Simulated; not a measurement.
## Band structure of SrPb$_{3}$

```
Sr Pb
1.0
     4.95500    0.00000    0.00000
     0.00000    4.95500    0.00000
     0.00000    0.00000    5.02500
Sr Pb
1 3
Direct
  0.00000 0.00000 0.00000
  0.50000 0.50000 0.00000
  0.00000 0.50000 0.50000
  0.50000 0.00000 0.50000
```

Atom numbers follow the list: Sr1, Pb2, Pb3, Pb4.

The cell is COD entry 1523141, as deposited and not checked against the literature; nothing was relaxed. It is an old determination, and later ones may differ.

Spin–orbit coupling is left out, though it moves levels of the heavy atoms by tenths of an eV or more.

Theory: DFT, LDA, all-electron LAPW, scalar-relativistic.

Numerical set-up: a Γ-centred 7×7×7 k mesh, Fermi–Dirac smearing of 0.03 eV, basis error target 1 meV/atom, no spin polarisation.

Points in fractions of the reciprocal vectors of this cell: Γ (0, 0, 0), X (0, 0.5, 0), M (0.5, 0.5, 0), Z (0, 0, 0.5), R (0, 0.5, 0.5), A (0.5, 0.5, 0.5). The path runs Γ–X–M–Γ–Z–R–A–Z–X. Energies are in eV from the Fermi level; (×n) counts levels within 4 meV of each other, which need not be degenerate by symmetry.

(1) Is there a gap?

(2) List the levels between -5 and 5 eV at the symmetry points.

Answers

(1) none: bands cross the Fermi level, a metal.

(2) 
Γ: -2.41, -2.30 (×2), 1.88, 1.89 (×2), 2.23, 2.61, 2.73, 3.10 (×2), 3.16, 4.44, 4.48 (×2)
X: -1.91, -1.80, -0.90, -0.51, 0.20, 0.29, 0.98, 3.04, 3.11, 3.21, 3.76
M: -3.69, -1.17, -0.59 (×2), 0.35 (×2), 0.40, 3.21, 3.27, 4.33
Z: -1.84 (×2), -0.82, -0.52, 0.28 (×2), 1.00, 3.17 (×2), 3.25, 3.70
R: -3.67, -1.03, -0.55, -0.50, 0.43, 0.44, 0.47, 3.06, 3.21, 4.23
A: -4.09, -2.80, -2.74 (×2), 1.92, 4.24, 4.31, 4.45 (×2), 4.53

Run time: the run behind this (4 atoms in its input) took 2.7 min on one thread of Arm Neoverse V1, with a peak memory of 0.61 GiB. Command: `dft run input.yaml --threads 1 --pin off --max-ram 4096MiB --backend cpu --events-out ev --progress --plain --runs-dir out`. The host was shared, so the time is rough. The program was a development build.
